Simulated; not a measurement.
Here is a calculation.

File input.yaml:

```yaml
crystal:
  lattice:
    - [2.226295638, 1.2853523859, 3.97514957]
    - [-2.226295638, 1.2853523859, 3.97514957]
    - [0.0, -2.5707047718, 3.97514957]
  atoms:
    - { symbol: Bi, position: [0.23196749, 0.23196749, 0.23196749] }
    - { symbol: Sb, position: [0.76803116, 0.76803116, 0.76803116] }
hamiltonian:
  xc:
    exchange: pbe
    correlation: pbe
    exx: { coeff: 0.25, omega: 0.15 }
  pseudopotentials: { kind: paw }
kpoints:
  mp_grid: { grid: [4, 4, 4] }
scf:
  occupations: { method: fermi_dirac, width: 0.05 }
output:
  forces: true
  stress: true
  eigenvalues: true
  write_density: true
  write_potential: true
  elf: true
  volumetric_format: npy
```

Potentials or basis: built-in PAW.

Run with:

```sh
$ dft run input.yaml --threads 2 --pin off --max-ram 5632MiB --backend cpu --events-out ev --progress --plain --runs-dir out
```

Estimate the band gap on the k mesh.

0.65 eV, direct.

Predict the pressure.

-1.2 GPa.

Predict the largest force.

0.359 eV/Å.

Forces in eV/Å, atoms in the order of the input:
```
Bi   0.000  0.000 -0.359
Sb   0.000  0.000  0.359
```

Caveat: the k mesh is coarse (spacing up to 0.43 Å⁻¹), so the values aren't converged, least of all with exact exchange; spin-orbit coupling is left out, which as a rule narrows the gap of such compounds by several tenths of an eV; the PAW data sets come from PBE, with cores solved anew for the run's functional, which leaves a small shift of forces and pressure; the thresholds are loose for stress. A k mesh can miss the band edges.

A run of the calculation behind this (2 atoms in its input) took 15 s (wall time) on 2 threads of Intel Xeon 6975P-C (Granite Rapids), with a peak memory of 1.1 GiB. The host was shared, and the program was a development build.
